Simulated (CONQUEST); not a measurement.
Runs of CONQUEST 1.3 on BaO. It takes space group Fm-3m (No. 225, cubic). Conventional cell: a = 5.500 Å, b = 5.500 Å, c = 5.500 Å, α = 90.00°, β = 90.00°, γ = 90.00°. Around Ba (site symmetry m-3m) lie 6 O at 2.75 Å. O (site symmetry m-3m) is surrounded by 6 Ba at 2.75 Å. 

```tsv
potentials or basis	cell	gap on the mesh (eV)	pressure (GPa)	largest force (eV/Å)
PseudoDojo NC PBE, DZ, grid cutoff 150 Ha	atoms moved at random, drawn with an rms of 0.05 Å	2.21	3.4	0.22
PseudoDojo NC PBE, SZ, grid cutoff 150 Ha	atoms moved at random, drawn with an rms of 0.05 Å	none	21.7	0.31
PseudoDojo NC PBE, DZP, grid cutoff 150 Ha	atoms moved at random, drawn with an rms of 0.05 Å	1.86	4.9	0.06
PseudoDojo NC PBE, SZP, grid cutoff 150 Ha	as given	(a)	6.0	-
PseudoDojo NC PBE, DZP, grid cutoff 150 Ha	as given	1.84	5.0	-
PseudoDojo NC PBE, SZ, grid cutoff 150 Ha	as given	none	21.7	-
PseudoDojo NC PBE, DZ, grid cutoff 150 Ha	as given	2.21	3.4	-
```

Alike in all rows: task single point; level PBE; no spin polarisation; k mesh 7 × 7 × 5; smearing fermi-dirac 0.05 eV.

Question: Estimate the missing entries.

Answer: (a) 1.56.

Caveats: the basis of atomic orbitals isn't converged, which shifts pressures, moduli and gaps; the atomic basis is small (some runs); spin-orbit coupling is left out, which moves the levels of the heavy elements (some runs); the box holds several primitive cells, so bands are folded and the points are those of the box's own zone (some runs); an odd mesh through Γ misses points on the zone boundary, where band edges often lie (some runs); the run breaks the cell's symmetry a little (some runs); so large a pressure means that the cell lies far from this level's equilibrium, or that cutoff or potentials fall short (some runs).

A k mesh can miss the band edges, and the runs leave out spin-orbit coupling on Ba.

A gap of «none» marks a metal or a gap under the smearing width.

Cost: 7 timed runs behind this (PBE single point) took 24 s to 2.1 min of wall time each (median 38 s), on one thread of Intel Xeon Platinum 8488C (Sapphire Rapids). Launch command: `OMP_NUM_THREADS=1 Conquest`. The hosts were shared, so the times are rough.
